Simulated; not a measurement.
**Ca2As (I4/mmm): electronic heat capacity and spin susceptibility from the density of states**

These are results of DFT PBE, scalar-relativistic, plane waves, PAW, not measurements.

Plane waves to 420 eV, a k mesh through Γ of 12×12×12 on the computed 6-atom cell and Gaussian smearing (0.10 eV); no spin polarisation.

Relaxed cell: I4/mmm, a = 4.571 Å, b = 4.571 Å, c = 15.859 Å, α = 90.00°, β = 90.00°, γ = 90.00°, 6 atoms in the primitive cell. Whether it is the stable form of this composition wasn't checked.

The density of states at the Fermi level is 1.715 states/eV in the cell of 6 atoms (2 formula units; both spins, tetrahedra on a 18×18×18 mesh).

Q: What Sommerfeld coefficient and Pauli susceptibility does this give?

A: Per formula unit N(E_F) = 0.858 states/eV. γ = (π²/3) k_B² N(E_F) N_A = 2.357 mJ/(mol K²) per state/eV, so γ = 2.0 mJ/(mol K²), a mole of formula units. χ_P = μ_B² N(E_F) N_A = 3.23×10⁻⁵ emu/mol per state/eV gives 2.8×10⁻⁵ emu/mol. This is the bare band result: a measured γ of the same phase is as a rule larger by a factor 1 + λ from phonons and spin fluctuations, the spin part of χ is larger by the Stoner factor, and a measured χ also holds orbital and core terms. N(E_F) at one energy is sensitive to the mesh where the density of states has sharp peaks.

Timing: the PBE single point behind this (6 atoms in its input) needed 4.2 min on one thread (processor not recorded). The program was a development build.
